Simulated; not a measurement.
# Fe (P-1): reference runs, part 2 of 2

Earlier steps stand in the parts before.

## (5) Single point, PBEsol, collinear spin, ferromagnetic start, 11.69 Å³/atom (volume scaled by 0.96)

The input, input.yaml:

```yaml
crystal:
  lattice:
    - [2.3827293096, 0.0, 0.0]
    - [1.1850208813, 2.3267961332, 0.0]
    - [0.0071596109, -0.000158778, 4.2153352592]
  atoms:
    - { symbol: Fe, position: [0.13699537, 0.22948466, 0.2499991], spin: 3.0 }
    - { symbol: Fe, position: [0.86300463, 0.77051534, 0.7500009], spin: 3.0 }
hamiltonian:
  xc: pbesol
  pseudopotentials: { kind: paw }
magnetization:
  spin_polarized: true
kpoints:
  mp_grid: { grid: [12, 11, 6] }
scf:
  occupations: { method: fermi_dirac, width: 0.05 }
output:
  forces: true
  stress: true
  eigenvalues: true
  write_density: true
  write_potential: true
  elf: true
  volumetric_format: npy
```

The run is started by

```console
dft run input.yaml --threads 2 --pin off --max-ram 5632MiB --backend cpu --events-out ev --progress --plain --runs-dir out
```

It took 10 s on 2 threads of Intel Xeon 6975P-C (Granite Rapids), shared host; peak memory 0.62 GiB.

It converged, with:

| Property | Result |
| --- | --- |
| Free energy | -8897.2904 eV |
| Pressure | -6.6 GPa |
| Largest force | 0.079 eV/Å |
| Band gap on the k mesh | none (metal or under the smearing width) |
| Net moment | 4.80 μB per cell |
| Absolute moment | 4.96 μB per cell |
| Site moments | Fe +2.41 μB |

Caveat: the PAW data sets come from PBE, with cores solved anew for the run's functional, which leaves a small shift of forces and pressure.

## (6) Single point, PBEsol, collinear spin, ferromagnetic start, 11.93 Å³/atom (volume scaled by 0.98)

Edit input.yaml of step 5 so:

```diff
@@ -2,5 +2,5 @@
   lattice:
-    - [2.3827293096, 0.0, 0.0]
-    - [1.1850208813, 2.3267961332, 0.0]
-    - [0.0071596109, -0.000158778, 4.2153352592]
+    - [2.3991624448, 0.0, 0.0]
+    - [1.1931936974, 2.3428435102, 0.0]
+    - [0.007208989, -0.000159873, 4.2444074556]
   atoms:
@@ -21,5 +21 @@
   eigenvalues: true
-  write_density: true
-  write_potential: true
-  elf: true
-  volumetric_format: npy
```

Potentials or basis: built-in PAW.

The run is started by

```console
dft run input.yaml --threads 2 --pin off --max-ram 5632MiB --backend cpu --events-out ev --progress --plain --runs-dir out
```

Log:

```text
Warning: RAYON_NUM_THREADS=2 ignored (pool sized by the plan → 2); use --threads N
Engine: dft, x86_64-unknown-linux-gnu
Pseudopotentials: kind: paw
Pseudopotential: Fe, paw, valence charge 16, recommended cutoff 420 eV (normal), Fe.paw
Functional definition: PBEsol
  exchange = pbesol_x
  correlation = pbesol_c
Crystal: 2 atoms, lattice volume = 23.857 Å³
Basis set: ecut = 420 eV, 457 PW (Γ), exchange–correlation on 36×36×60 points (8 copies of the dense FFT grid, shifted against one another)
Bands: 23, of which v1, the nominal top of the filled ones, is band 16 counted from 1 (15 counted from 0)
Symmetry: 2 space group operations
Space group: P-1 (ITA 2), of the structure as read, at distance tolerance 2.9e-5 Å
Magnetic group: BNS 2.4 (UNI 4), of the structure as read, at distance tolerance 2.9e-5 Å
k-points: 398 of 792
Non-local potential: Fe, projectors of the file, l = 0: 3, l = 1: 2, l = 2: 3, l = 3: 1
PAW form: soft (Blöchl's): semilocal exchange-correlation on the pseudo side does not see the compensation charge
PAW frozen core: Fe, regenerated for the run's functional, and the local potential with it (the file was generated under x = pbe(κ = 0.804, μ = 0.2195149727645171), c = pbe(β = 0.06672455060314922))
PAW one-centre angular grid: Fe, 590 points (default); XC on 64 Gauss nodes
Initial density: superposition of atomic densities (chi_scale 0.1, normalization cell)
Starting moments: Σ|m| = 6 μB on 2 of 2 sites
Initial wavefunctions: pseudopotential atomic-orbital guess
Functional: x = pbesol(κ = 0.804, μ = 0.12345679012345678), c = pbesol(β = 0.046)
[... 21 lines left out ...]
Free energy (F): -8897.265952 eV
Harris-Foulkes:  -8897.265952 eV  (|F-HF|=3.66e-10)
Internal energy: -8897.249096 eV  (E = F + TS)
E sigma→0 (E₀):  -8897.257524 eV
Entropy (-TS):   -0.016856 eV (-8.428 meV/atom)
Fermi energy:    17.499491 eV
--- Per-component energies (eV) ---
  E_band       = -454.524013
  E_kinetic    = 698.802315
  E_local      = -4261.362665  (includes V_loc(G=0)·N_el)
  E_nonlocal   = 442.922492
  E_hartree    = 1781.960691
  E_xc         = -232.979787
  E_vxc        = -301.187058  (∫ρ·V_xc dr)
  E_paw        = -2671.639952  (= ΣΔE_a)
  E_vpaw       = -597.624096  (= ΣTr[D̂ρ^β])
  E_aug_tail   = 0.001666  (compensation charges beyond the density's cutoff)
  E_ewald      = -4655.312261
  E_core_change = 0.358403  (= ΣΔE_core)
  E_smearing   = -0.016856  (= −TS)
  E_closure    = 0.000000  (closes the sum)
  Σ components = -8897.265952   (vs F -8897.265952, Δ=0.00e0)
--- Forces (eV/Å), atoms counted from 1 ---
  atom   1  Fe     0.03256438    -0.07205776    -0.00019579
  atom   2  Fe    -0.03256438     0.07205776     0.00019579
  max |Σ_I F_I| component: 0.00e0 eV/Å
--- Stress (GPa, compression-positive) ---
       -9.425460      -0.185283       0.071092
       -0.185282      -9.978619      -0.000726
        0.071092      -0.000726      -8.831452
  P = ⅓ Tr σ = -9.4118 GPa (-94.118 kbar)
--- Band table (eV; the first three rows and the last of 796) ---
  k-point 0 ↑: bands = ["-70.4301", "-70.3733", "-36.7447", "-36.4922", "-36.4208", "-36.4063", "-36.3495", "-36.3400", "8.9355", "12.5719", "14.5710", "14.6464", "15.3977", "15.4128", "15.7747", "15.8305", "16.3337", "16.5575", "16.9996", "17.1391", "23.2944", "35.5847", "39.7306"]
  k-point 1 ↑: bands = ["-70.4263", "-70.3771", "-36.7228", "-36.4895", "-36.4273", "-36.4252", "-36.3489", "-36.3406", "9.1900", "12.4819", "14.5693", "14.6280", "15.3033", "15.5291", "15.6934", "15.7544", "16.2201", "16.4407", "16.6221", "17.0284", "24.6208", "35.8818", "37.9827"]
  k-point 2 ↑: bands = ["-70.4159", "-70.3875", "-36.6629", "-36.5045", "-36.4619", "-36.4371", "-36.3471", "-36.3424", "9.9192", "12.0038", "14.5935", "14.6172", "15.0645", "15.0661", "15.5834", "15.6250", "15.9164", "16.6160", "16.7127", "16.7315", "27.4789", "34.5348", "36.7711"]
  k-point 397 ↓: bands = ["-67.4833", "-67.4538", "-34.0218", "-33.9715", "-33.7897", "-33.7228", "-33.6479", "-33.6016", "14.1930", "14.8531", "15.2076", "16.2272", "17.3731", "17.7433", "18.3653", "19.4302", "19.6027", "19.9177", "20.5554", "23.0627", "26.7284", "27.4601", "31.2491"]
```

It took 9.4 s on 2 threads of Intel Xeon 6975P-C (Granite Rapids), shared host; peak memory 0.62 GiB.

What came out:

```yaml
Free_energy: -8897.2660 eV
Pressure: -9.4 GPa
Largest_force: 0.079 eV/Å
Band_gap_on_the_k_mesh: none (metal or under the smearing width)
Net_moment: 4.91 μB per cell
Absolute_moment: 5.07 μB per cell
Site_moments: Fe +2.46 μB
```

Caveat: the PAW data sets come from PBE, with cores solved anew for the run's functional, which leaves a small shift of forces and pressure.

## (7) Single point, PBEsol, collinear spin, ferromagnetic start, 12.17 Å³/atom

Edit input.yaml of step 6 so:

```diff
@@ -2,5 +2,5 @@
   lattice:
-    - [2.3991624448, 0.0, 0.0]
-    - [1.1931936974, 2.3428435102, 0.0]
-    - [0.007208989, -0.000159873, 4.2444074556]
+    - [2.4153734936, 0.0, 0.0]
+    - [1.2012560615, 2.3586740141, 0.0]
+    - [0.0072576999, -0.0001609533, 4.2730867543]
   atoms:
```

The run is started by

```console
dft run input.yaml --threads 2 --pin off --max-ram 5632MiB --backend cpu --events-out ev --progress --plain --runs-dir out
```

Run time: 8.5 s. Hardware: 2 threads of Intel Xeon 6975P-C (Granite Rapids), shared host; peak memory 0.63 GiB.

Results (log left out):

```yaml
Free_energy: -8897.2335 eV
Pressure: -11.9 GPa
Largest_force: 0.077 eV/Å
Band_gap_on_the_k_mesh: none (metal or under the smearing width)
Net_moment: 5.00 μB per cell
Absolute_moment: 5.18 μB per cell
Site_moments: Fe +2.51 μB
```

Caveat: the PAW data sets come from PBE, with cores solved anew for the run's functional, which leaves a small shift of forces and pressure.

## (8) Single point, PBEsol, collinear spin, ferromagnetic start, 12.42 Å³/atom (volume scaled by 1.02)

Edit input.yaml of step 7 so:

```diff
@@ -2,5 +2,5 @@
   lattice:
-    - [2.4153734936, 0.0, 0.0]
-    - [1.2012560615, 2.3586740141, 0.0]
-    - [0.0072576999, -0.0001609533, 4.2730867543]
+    - [2.4313698107, 0.0, 0.0]
+    - [1.2092116315, 2.374294827, 0.0]
+    - [0.0073057655, -0.0001620192, 4.3013861668]
   atoms:
```

The run is started by

```console
dft run input.yaml --threads 2 --pin off --max-ram 5632MiB --backend cpu --events-out ev --progress --plain --runs-dir out
```

Run time: 8.3 s. Hardware: 2 threads of Intel Xeon 6975P-C (Granite Rapids), shared host; peak memory 0.63 GiB.

The run converged. Its results:

```yaml
Free_energy: -8897.1942 eV
Pressure: -13.9 GPa
Largest_force: 0.076 eV/Å
Band_gap_on_the_k_mesh: none (metal or under the smearing width)
Net_moment: 5.11 μB per cell
Absolute_moment: 5.29 μB per cell
Site_moments: Fe +2.57 μB
```

Caveat: the PAW data sets come from PBE, with cores solved anew for the run's functional, which leaves a small shift of forces and pressure.

## (9) Single point, PBEsol, collinear spin, ferromagnetic start, 12.66 Å³/atom (volume scaled by 1.04)

Edit input.yaml of step 8 so:

```diff
@@ -2,5 +2,5 @@
   lattice:
-    - [2.4313698107, 0.0, 0.0]
-    - [1.2092116315, 2.374294827, 0.0]
-    - [0.0073057655, -0.0001620192, 4.3013861668]
+    - [2.4471583688, 0.0, 0.0]
+    - [1.2170638751, 2.3897127579, 0.0]
+    - [0.0073532069, -0.0001630713, 4.3293180285]
   atoms:
```

Potentials or basis: built-in PAW.

The run is started by

```console
dft run input.yaml --threads 2 --pin off --max-ram 5632MiB --backend cpu --events-out ev --progress --plain --runs-dir out
```

Wall time 9.8 s (2 threads of Intel Xeon 6975P-C (Granite Rapids), shared host); peak memory 0.64 GiB.

It converged, with:

* Free energy: -8897.1491 eV
* Pressure: -15.8 GPa
* Largest force: 0.073 eV/Å
* Band gap on the k mesh: none (metal or under the smearing width)
* Net moment: 5.20 μB per cell
* Absolute moment: 5.39 μB per cell
* Site moments: Fe +2.62 μB

Caveat: the PAW data sets come from PBE, with cores solved anew for the run's functional, which leaves a small shift of forces and pressure.

## (10) Single point, PBEsol, collinear spin, ferromagnetic start, 12.90 Å³/atom (volume scaled by 1.06)

Edit input.yaml of step 9 so:

```diff
@@ -2,5 +2,5 @@
   lattice:
-    - [2.4471583688, 0.0, 0.0]
-    - [1.2170638751, 2.3897127579, 0.0]
-    - [0.0073532069, -0.0001630713, 4.3293180285]
+    - [2.462745785, 0.0, 0.0]
+    - [1.2248160833, 2.4049342687, 0.0]
+    - [0.0074000439, -0.00016411, 4.356894046]
   atoms:
@@ -21 +21,5 @@
   eigenvalues: true
+  write_density: true
+  write_potential: true
+  elf: true
+  volumetric_format: npy
```

The run is started by

```console
dft run input.yaml --threads 2 --pin off --max-ram 5632MiB --backend cpu --events-out ev --progress --plain --runs-dir out
```

Wall time 11 s (2 threads of Intel Xeon 6975P-C (Granite Rapids), shared host); peak memory 0.66 GiB.

It converged, with:

- Free energy: -8897.0985 eV
- Pressure: -17.6 GPa
- Largest force: 0.069 eV/Å
- Band gap on the k mesh: none (metal or under the smearing width)
- Net moment: 5.27 μB per cell
- Absolute moment: 5.47 μB per cell
- Site moments: Fe +2.65 μB

Caveat: the PAW data sets come from PBE, with cores solved anew for the run's functional, which leaves a small shift of forces and pressure.

## (11) Equation of state, PBEsol, collinear spin, ferromagnetic start

Potentials or basis: built-in PAW.

No new run: the results of the series are fitted here.

Results:

```
Equilibrium volume                        : 11.20 Å³/atom (rough: see the caveat)
Bulk modulus at fixed shape and positions : 176 GPa (rough)
```

Energy against volume, from the lowest point:
```csv
volume (Å³/atom),energy (meV/atom)
11.442,0.00
11.685,7.76
11.929,19.99
12.172,36.21
12.415,55.85
12.659,78.40
12.902,103.73
```

Caveat: the minimum lies near or beyond the end of the volumes run; the cell was scaled at fixed shape and fractional positions, which overstates the stiffness of a crystal with free parameters, most of all of layers and chains.

## (12) Summary

```tsv
task	cell	gap on the mesh (eV)	pressure (GPa)	moment (μB)	largest force (eV/Å)
single point	as given	none	-11.9	5.00	0.08
single point	atoms moved at random, drawn with an rms of 0.05 Å	none	-11.8	5.02	0.22
equation of state	as given	-	-	-	-
```

Alike in all rows: level PBEsol; potentials or basis built-in PAW; spin collinear, ferromagnetic start; k mesh 12 × 11 × 6; cutoff (eV) 420; smearing fermi-dirac 0.05 eV.

Caveats: the PAW data sets come from PBE, with cores solved anew for the run's functional, which leaves a small shift of forces and pressure (some runs); the minimum lies near or beyond the end of the volumes run (some runs); the cell was scaled at fixed shape and fractional positions, which overstates the stiffness of a crystal with free parameters, most of all of layers and chains (some runs).

Absolute energies hang on the potentials; compare differences alone.
